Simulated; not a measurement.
Density of states of SrC$_{2}$ (I4/mmm, a = 4.050 Å, b = 4.050 Å, c = 6.744 Å, α = 90.00°, β = 90.00°, γ = 90.00°), in states per eV and primitive cell, averaged over bins of 0.3 eV. Level of theory: DFT PBEsol, scalar-relativistic, plane waves, PAW.

Plane waves to 420 eV, a k mesh through Γ of 10×10×10 on the computed 3-atom cell and Gaussian smearing (0.02 eV); no spin polarisation.

The cell is relaxed at this level. The states (both spins) are summed by tetrahedra on a 15×15×15 mesh at the self-consistent density. Energies are bin centres; the table starts no lower than −8 eV and ends at 6 eV, or lower where the solved bands end.

The gap is 1.42 eV at this level, with the zero inside it.

```
E − E_F (eV) total C 2p C 2s Sr 5s Sr 4p
       -4.50   2.13  1.02  0.85   0.18   0.03
       -4.20   2.26  1.09  0.95   0.14   0.03
       -3.90   1.39  0.67  0.61   0.07   0.02
       -3.60   0.76  0.36  0.35   0.03   0.01
       -3.30   0.50  0.36  0.08   0.05   0.00
       -3.00   1.87  1.52  0.15   0.13   0.02
       -2.70   3.15  2.77  0.16   0.10   0.05
       -2.40   4.29  4.05  0.05   0.03   0.07
       -2.10   2.89  2.75  0.02   0.02   0.05
       -1.80   1.41  1.26  0.06   0.05   0.02
       -1.50   1.41  1.01  0.22   0.11   0.01
       -1.20   2.24  1.54  0.45   0.10   0.03
       -0.90   2.31  1.57  0.49   0.09   0.03
       -0.60   0.05  0.03  0.01   0.00   0.00
       -0.30   0.00  0.00  0.00   0.00   0.00
        0.00   0.00  0.00  0.00   0.00   0.00
        0.30   0.00  0.00  0.00   0.00   0.00
        0.60   0.00  0.00  0.00   0.00   0.00
        0.90   0.12  0.08  0.00   0.00   0.00
        1.20   0.24  0.16  0.00   0.00   0.00
        1.50   0.33  0.22  0.00   0.00   0.00
        1.80   0.42  0.28  0.00   0.00   0.00
        2.10   0.53  0.34  0.01   0.00   0.00
        2.40   0.67  0.44  0.01   0.00   0.00
        2.70   0.89  0.54  0.01   0.00   0.00
        3.00   1.01  0.57  0.01   0.00   0.00
        3.30   1.18  0.63  0.01   0.00   0.00
        3.60   1.24  0.67  0.02   0.00   0.00
        3.90   1.43  0.74  0.02   0.00   0.00
        4.20   1.23  0.68  0.01   0.01   0.00
        4.50   1.58  0.92  0.01   0.01   0.00
        4.80   1.91  1.12  0.02   0.03   0.00
        5.10   1.60  0.85  0.03   0.06   0.00
        5.40   1.64  0.73  0.05   0.16   0.00
        5.70   1.52  0.49  0.06   0.22   0.00
```

The columns after the total are the Löwdin projections on the occupied valence shells of the potentials. The rest of the total lies in shells that are empty in the free atom, which aren't projected, and between the atoms.

Cost: 1 run of about 0.58 core-minutes, on Arm Neoverse V2 (shared hosts).